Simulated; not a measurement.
Crystal: RbAu.

```
CELL_PARAMETERS angstrom
4.09800 0.00000 0.00000
0.00000 4.09800 0.00000
0.00000 0.00000 4.09800
ATOMIC_POSITIONS crystal
Au 0.00000 0.00000 0.00000
Rb 0.50000 0.50000 0.50000
```

| Property | Result |
| --- | --- |
| Program | unnamed code |
| Task | single point |
| Functional | PBE |
| Potentials or basis | all-electron LAPW, scalar-relativistic |
| Cutoff | 131 eV (chosen from the basis error) |
| Basis error allowed | 0.001 eV/atom |
| k mesh | 7 × 7 × 7 |
| Occupations | fermi-dirac, width 0.05 eV |
| Spin | no spin polarisation |

On this cell: pressure 1.0 GPa; largest force zero by symmetry; band gap on the k mesh 1.10 eV, indirect (least direct gap 2.35 eV).

The same run follows on a disturbed copy (atoms moved at random, drawn with an rms of 0.05 Å):

```
CELL_PARAMETERS angstrom
4.09800 0.00000 0.00000
0.00000 4.09800 0.00000
0.00000 0.00000 4.09800
ATOMIC_POSITIONS crystal
Au 0.00046 0.00091 0.99898
Rb 0.49889 0.50200 0.49060
```

Question: What does the disturbed cell give?

Answer: The energy moves by +0.3 meV/atom; pressure 1.0 GPa; largest force 0.039 eV/Å; band gap on the k mesh 1.10 eV, indirect (least direct gap 2.34 eV).

Forces in eV/Å, atoms in the order of the input:
```
Au  -0.007  0.005 -0.038
Rb   0.007 -0.005  0.038
```

Caveats: spin-orbit coupling is left out, which moves the levels of the heavy elements; an odd mesh through Γ misses points on the zone boundary, where band edges often lie.

Timing: of two timed runs behind this (PBE single point; inputs of 2 atoms), the shorter took 8.2 s of wall time and the longer 91 s, on one thread of Arm Neoverse V1. Launch command: `dft run input.yaml --threads 1 --pin off --max-ram 3072MiB --backend cpu --events-out ev --progress --plain --runs-dir out`. The hosts were shared, and the program was a development build.
